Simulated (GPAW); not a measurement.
# NaTiO2 (R-3m) in GPAW: equation of state with LDA

Aim: the equation of state of NaTiO2 with LDA.

Program: GPAW 26.7.0. These are calculated values, not measurements. Logs are shortened: lines on timing, memory, paths and dates and some standing lists are left out, and cuts for length are marked. The log counts tension as positive stress, the text compression.

### Step 1. The crystal as given

It takes space group R-3m (No. 166, trigonal). Conventional cell: a = 3.013 Å, b = 3.013 Å, c = 16.197 Å, α = 90.00°, β = 90.00°, γ = 120.00°. Around Ti (site symmetry -3m) lie 6 O at 2.07 Å. Around Na (site symmetry -3m) lie 6 O at 2.35 Å. Around O (site symmetry 3m) lie 3 Ti at 2.07 Å and 3 Na at 2.35 Å.

The cell comes from a database or a generator and needn't be the stable form of this composition.

### Step 2. Equation of state, LDA

Contents of run.py:

```python
from ase import Atoms
from ase.eos import EquationOfState
from ase.io import Trajectory
from ase.units import GPa
from ase.parallel import parprint
from gpaw import GPAW, PW

atoms = Atoms(['Ti', 'Na', 'O', 'O'],
              cell=[[1.50659145, 0.8698309792, 5.3990454898],
                    [-1.50659145, 0.8698309792, 5.3990454898],
                    [0.0, -1.7396619584, 5.3990454898]],
              scaled_positions=[[0.5, 0.5, 0.5],
                                [0.0, 0.0, 0.0],
                                [0.23619639, 0.23619639, 0.23619639],
                                [0.76380361, 0.76380361, 0.76380361]],
              pbc=True)

traj = Trajectory('eos.traj', 'w')
volumes, energies = [], []
for x in [0.94, 0.96, 0.98, 1.0, 1.02, 1.04, 1.06]:
    a = atoms.copy()
    a.set_cell(atoms.cell * x**(1 / 3), scale_atoms=True)
    calc = GPAW(mode=PW(800),
                xc='LDA',
                kpts={'size': (7, 7, 7), 'gamma': True},
                occupations={'name': 'fermi-dirac', 'width': 0.05},
                nbands=29,
                convergence={'density': 1e-05, 'energy': 1e-05},
                maxiter=150,
                txt=f'eos-{x:.2f}.txt')
    a.calc = calc
    energies.append(a.get_potential_energy(force_consistent=True))
    volumes.append(a.get_volume())
    p = -a.get_stress()[:3].mean() / GPa
    calc.write(f'eos-{x:.2f}.gpw')
    traj.write(a)
    parprint(f'{x:.2f} {volumes[-1]:10.4f} A^3 {energies[-1]:14.6f} eV {p:9.3f} GPa', flush=True)

v0, e0, B = EquationOfState(volumes, energies, eos='birchmurnaghan').fit()
parprint(f'V0 = {v0:.4f} A^3, E0 = {e0:.6f} eV, B0 = {B / GPa:.2f} GPa')
```

Potentials or basis: the program's PAW data sets (release 1.2.1) made for this functional, pw.

Run with:

```
OMP_NUM_THREADS=1 mpirun -n 4 gpaw python run.py
```

The log of the run:

```text
__  _  _
 | _ |_)|_||  |
 |__||  | ||/\| - 26.7.0

Input parameters:
  mode=PW(ecut=800.0),
  convergence={'density': 1e-05, 'energy': 1e-05},
  kpts=MonkhorstPack(size=(7, 7, 7), gamma=True),
  maxiter=150,
  nbands=29,
  occupations=Occupations(name='fermi-dirac', width=0.05),
  xc=XC(name='LDA')

Diagonalizing LCAO Hamiltonian
Converting LCAO to pw mode

       O

       Ti

       O

       Na

Atoms  # Å, Bohr magnetons
|   | symbol |         x |        y |         z |    initial magnetic moments |
|---|--------|-----------|----------|-----------|-----------------------------|
| 0 |     Ti | -0.000000 | 0.000000 |  7.933245 | ( 0.0000,  0.0000,  0.0000) |
| 1 |     Na |  0.000000 | 0.000000 |  0.000000 | ( 0.0000,  0.0000,  0.0000) |
| 2 |      O | -0.000000 | 0.000000 |  3.747608 | ( 0.0000,  0.0000,  0.0000) |
| 3 |      O | -0.000000 | 0.000000 | 12.118882 | ( 0.0000,  0.0000,  0.0000) |

Unit cell  # Å
| periodic |         x |         y |        z |  lengths |    angles |
|----------|-----------|-----------|----------|----------|-----------|
|      yes |  1.475836 |  0.852074 | 5.288830 | 5.556604 | 30.805261 |
|      yes | -1.475836 |  0.852074 | 5.288830 | 5.556604 | 30.805261 |
|      yes |  0.000000 | -1.704149 | 5.288830 | 5.556604 | 30.805261 |

Number of symmetries: 12
Symmetry operations  # r_c * U_cc + t_c -> r_c
|    | kind |            matrix            |
|----|------|------------------------------|
|  0 |  E   |  1, 0, 0,  0, 1, 0,  0, 0, 1 |
|  1 |  σ   |  1, 0, 0,  0, 0, 1,  0, 1, 0 |
|  2 |  σ   |  0, 1, 0,  1, 0, 0,  0, 0, 1 |
|  3 |  C3  |  0, 1, 0,  0, 0, 1,  1, 0, 0 |
|  4 |  C3  |  0, 0, 1,  1, 0, 0,  0, 1, 0 |
|  5 |  σ   |  0, 0, 1,  0, 1, 0,  1, 0, 0 |
|  6 |  C2  |  0, 0,-1,  0,-1, 0, -1, 0, 0 |
|  7 |  S6  |  0, 0,-1, -1, 0, 0,  0,-1, 0 |
|  8 |  S6  |  0,-1, 0,  0, 0,-1, -1, 0, 0 |
|  9 |  C2  |  0,-1, 0, -1, 0, 0,  0, 0,-1 |
| 10 |  C2  | -1, 0, 0,  0, 0,-1,  0,-1, 0 |
| 11 |  i   | -1, 0, 0,  0,-1, 0,  0, 0,-1 |

BZ-sampling:
  Number of BZ points: 343
  Number of IBZ points: 44

  Monkhorst-Pack size: [7, 7, 7]
  Monkhorst-Pack shift: [0, 0, 0]

K-points  # in reciprocal-cell coordinates
|     |                                coordinates |     weight |
|-----|--------------------------------------------|------------|
|   0 | (  0.00000000,   0.00000000,   0.00000000) | 0.00291545 |
|   1 | (  0.14285714,   0.00000000,  -0.14285714) | 0.01749271 |
|   2 | (  0.14285714,   0.00000000,   0.00000000) | 0.01749271 |
|   3 | (  0.14285714,   0.14285714,  -0.14285714) | 0.01749271 |
|   4 | (  0.14285714,   0.14285714,   0.00000000) | 0.01749271 |
|   5 | (  0.14285714,   0.14285714,   0.14285714) | 0.00583090 |
|   6 | (  0.28571429,  -0.14285714,  -0.14285714) | 0.01749271 |
|   7 | (  0.28571429,   0.00000000,  -0.28571429) | 0.01749271 |
|   8 | (  0.28571429,   0.00000000,  -0.14285714) | 0.03498542 |
|   9 | (  0.28571429,   0.00000000,   0.00000000) | 0.01749271 |
| ... |                                            |            |
|  43 | (  0.42857143,   0.42857143,   0.42857143) | 0.00583090 |

Plane wave coefficients: 2073
Cutoff: 800.0 eV

Spin-components: 1 (collinear spins)
Bands:           29
Projectors:      21
Spin-degeneracy: 2
Datatype:        complex128

Parallelization:
  kpt:    4
  domain: 1
  band:   1

Density:
  Valence electrons: 31.0
  Components: 1
  Grid points: [40 40 40]
  Charge: 0.0  # |e|

Potential:
  Grid points: [40 40 40]

species:
  Ti:
    name:    Titanium
    Z:       22.0
    valence: 12
    core:    10
    charge:  0.0  # [|e|]
    compensation charges:
      type: gauss
      rc: 0.38  # [Å]
      lmax: 2
    cutoffs:
      filter: 2.23  # [Å]
      core: 1.02  # [Å]
    projectors
    | kind |    occ | energy [eV] | rcut [Å] |
    |------|--------|-------------|----------|
    |   3s |  2.000 |     -62.257 |    1.270 |
    |   4s |  2.000 |      -4.593 |    1.270 |
    |   3p |  6.000 |     -38.791 |    1.058 |
    |   4p |  0.000 |      -1.536 |    1.058 |
    |   3d |  2.000 |      -4.463 |    1.058 |
    |    d |        |      22.748 |    1.058 |

    Using partial waves for Ti as LCAO basis

  Na:
    name:    Sodium
    Z:       11.0
    valence: 7
    core:    4
    charge:  0.0  # [|e|]
    compensation charges:
      type: gauss
      rc: 0.37  # [Å]
      lmax: 2
    cutoffs:
      filter: 2.17  # [Å]
      core: 2.59  # [Å]
    projectors
    | kind |    occ | energy [eV] | rcut [Å] |
    |------|--------|-------------|----------|
    |   3s |  1.000 |      -2.819 |    1.201 |
    |   2p |  6.000 |     -28.826 |    1.217 |
    |   3p |  0.000 |      -0.774 |    1.217 |
    |    s |        |      24.392 |    1.201 |
    |    d |        |       0.000 |    1.238 |

    Using partial waves for Na as LCAO basis

  O:
    name:    Oxygen
    Z:       8.0
    valence: 6
    core:    2
    charge:  0.0  # [|e|]
    compensation charges:
      type: gauss
      rc: 0.21  # [Å]
      lmax: 2
    cutoffs:
      filter: 1.17  # [Å]
      core: 0.83  # [Å]
    projectors
    | kind |    occ | energy [eV] | rcut [Å] |
    |------|--------|-------------|----------|
    |   2s |  2.000 |     -23.752 |    0.688 |
    |   2p |  4.000 |      -9.195 |    0.598 |
    |    s |        |       3.459 |    0.688 |
    |    p |        |      18.016 |    0.598 |
    |    d |        |       0.000 |    0.619 |

    Using partial waves for O as LCAO basis

Reference energy: -31628.473740  # eV

eigensolver:
  PPCG
  Converge bands: occupied
  niter=2

density mixing:
  MSR1-Mixer
  Pratt-step length: 0.05
  Maximum mixing coefficient: 0.75
  Old densities: 10
  SVD Regularization: 0.005
  Good broyden scale: 1.0
  Trust region scale: 1.0
  Backstep threshold: 4.0
  History deletion threshold: 6.0
  Fourier metric: weight=20.0, sigma=0.015

occupation numbers:
  Fermi-Dirac:
    width: 0.0500  # eV

poisson solver:
  ecut: 6400.0  # eV

xc functional:
  name: None

convergence criteria:
- Maximum integral of absolute [dens]ity change: 1e-05 electrons / valence electron
- Maximum [total energy] change in last 3 cyles: 1e-05 eV / valence electron
- Maximum integral of absolute [eigenst]ate change: 4e-08 eV^2 / valence electron
maximum number of iterations: 150

SCF iterations
|iter     | |      energy | eigst |  dens |
|---------|-|-------------|-------|-------|
|iter:   1| |  -34.377117 | +0.12 |       |
|iter:   2| |  -33.391889 | -2.18 | -0.96 |
|iter:   3| |  -31.318737 | -1.26 | -1.02 |
|iter:   4| |  -31.260807 | -2.71 | -1.56 |
|iter:   5| |  -31.245169 | -3.29 | -1.78 |
|iter:   6| |  -31.243264 | -3.92 | -2.17 |
|iter:   7| |  -31.243280 | -5.41 | -3.11 |
|iter:   8| |  -31.243293c| -6.62 | -3.68 |
|iter:   9| |  -31.243292c| -8.07c| -4.38 |
|iter:  10| |  -31.243292c| -8.57c| -5.25c|

Converged in 10 steps
Energy contributions relative to reference atoms: (reference = -31628.473740)

Energy contributions:
  Kinetic:          38.034448
  Coulomb:         -37.917423
  Zero:              0.387816
  External:          0.000000
  Xc:              -31.738434
  Entropy:          -0.019398
  Spinorbit:         0.000000
  ----------------------------
  Free energy:     -31.252991
  Extrapolated:    -31.243292

dipole moment: (0.000000, -0.000000, -14.917870)  # |e|*Ang

Fermi level: 8.235
Eigenvalues  # (at kpt = [0.000, 0.000, 0.000])
| band index |      eig [eV] | occ [0-2] |
|------------|---------------|-----------|
|          0 |       -49.407 |     2.000 |
|        ... |               |           |
|          7 |       -12.337 |     2.000 |
|          8 |       -10.774 |     2.000 |
|          9 |         0.127 |     2.000 |
|         10 |         2.010 |     2.000 |
|         11 |         2.010 |     2.000 |
|         12 |         3.872 |     2.000 |
[... 8 lines left out ...]
|         21 |        14.437 |     0.000 |
|         22 |        16.484 |     0.000 |
|        ... |               |           |
|         28 |        25.096 |     0.000 |

No gap
No difference between direct/indirect transitions

Stress tensor  # eV/Ang^3
|         x |        y |         z |
|-----------|----------|-----------|
|  0.002034 | 0.000000 | -0.000000 |
|  0.000000 | 0.002034 |  0.000000 |
| -0.000000 | 0.000000 | -0.037954 |

# Writing to eos-0.94.gpw (mode='')
```

It took 3.8 min on 4 MPI ranks of Arm Neoverse V2, shared host; peak memory 0.45 GiB.

Results:

```
Equilibrium volume                        : 10.09 Å³/atom
Bulk modulus at fixed shape and positions : 187 GPa
Pressure derivative of the bulk modulus   : 4.4
```

Energy against volume, from the lowest point:
| volume (Å³/atom) | energy (meV/atom) |
| --- | --- |
| 9.976 | 0.11 |
| 10.188 | 0.00 |
| 10.401 | 4.80 |
| 10.613 | 14.02 |
| 10.825 | 27.21 |
| 11.038 | 43.88 |
| 11.250 | 63.70 |

Caveat: the cell was scaled at fixed shape and fractional positions, which overstates the stiffness of a crystal with free parameters, most of all of layers and chains; the program warned that so skewed a cell can give wrong results.
